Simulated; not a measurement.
**Trial structures of CsCl**

CsCl was placed in 9 structures, taken from a database of computed structures, borrowed from other compounds or built from prototypes, and relaxed with PBEsol and then r2SCAN+rVV10 in a plane-wave code, symmetry kept. Energies are static, from a final single point; gaps are the least over its mesh and special points. Computed values for non-magnetic cells; some structures come from databases, others from prototypes and may be hypothetical.

```
                        start   ends in  volume (Å³/atom)  energy, r2SCAN+rVV10 (meV/atom)  gap, r2SCAN+rVV10 (eV)    shaken (PBEsol)
           BeO type (No. 186)  P6_3/mmc             51.53                              123                    4.91  returns (8 atoms)
database cell Fm-3m (2 atoms)     Fm-3m             41.48                               39                    5.43  returns (8 atoms)
           HgS type (No. 154)     Fm-3m             41.49                               39                    5.43  returns (6 atoms)
                    CsCl type     Pm-3m             34.08                                0                    5.81  returns (8 atoms)
                     rocksalt     Fm-3m             41.48                               39                    5.43  returns (8 atoms)
           CdTe type (No. 36)  P6_3/mmc             51.53                              123                    4.91  returns (8 atoms)
           InSe type (No. 12)      Cmcm             37.09                               34                    5.66  returns (8 atoms)
database cell Pm-3m (2 atoms)     Pm-3m             34.08                                0                    5.81  returns (8 atoms)
            BP type (No. 216)     F-43m             57.52                              205                    4.80  returns (8 atoms)
```
Energies count from the lowest cell; the last column tells what a randomly displaced small cell does when relaxed without symmetry, which tests only the distortions that fit it.

Of the symmetric cells the lowest is the one started from CsCl type, which ends in Pm-3m (No. 221), 34 meV an atom below the next (InSe type (No. 12)). PBEsol's relaxations put the cell from rocksalt lowest instead. Other structures, not tried here, could lie lower.

The start from database cell Pm-3m (2 atoms) relaxes into the same structure as CsCl type. The start from database cell Fm-3m (2 atoms), HgS type (No. 154) relaxes into the same structure as rocksalt. The start from CdTe type (No. 36) relaxes into the same structure as BeO type (No. 186).

The cells in order of energy (the first three):
- CsCl type: Pm-3m, 34.08 Å³ an atom. Cs has 8 Cl at 3.54 Å; Cl has 8 Cs at 3.54 Å.
- InSe type (No. 12): Cmcm, 37.09 Å³ an atom. Cs is surrounded by 7 Cl at 3.41–3.60 Å; Cl is surrounded by 7 Cs at 3.41–3.60 Å.
- rocksalt: Fm-3m, 41.48 Å³ an atom. Cs has 6 Cl at 3.46 Å; Cl has 6 Cs at 3.46 Å.

The lowest symmetric cell:
```yaml
crystal:
  lattice:
    - [4.08473, 0.00000, 0.00000]
    - [0.00000, 4.08473, 0.00000]
    - [0.00000, 0.00000, 4.08473]
  atoms:
    - { symbol: Cs, position: [0.00000, 0.00000, 0.00000] }
    - { symbol: Cl, position: [0.50000, 0.50000, 0.50000] }
```

Spin-orbit coupling is left out.

Wall-clock times: r2SCAN+rVV10 single point (9 runs, 2 to 6 atoms), 4 to 63 s each; PBEsol relaxation (18 runs, 2 to 8 atoms), 2.9 s to 3.2 min each; r2SCAN+rVV10 relaxation (9 runs, 2 to 6 atoms), 9.1 to 93 s each. They ran on 2 threads of various Arm Neoverse and Intel Xeon processors. Launch command: `dft run input.yaml --threads 2 --pin off --max-ram 2211MiB --backend cpu --events-out ev --progress --plain --runs-dir out`. This isn't a like-for-like benchmark. The hosts were shared, and the program was a development build.
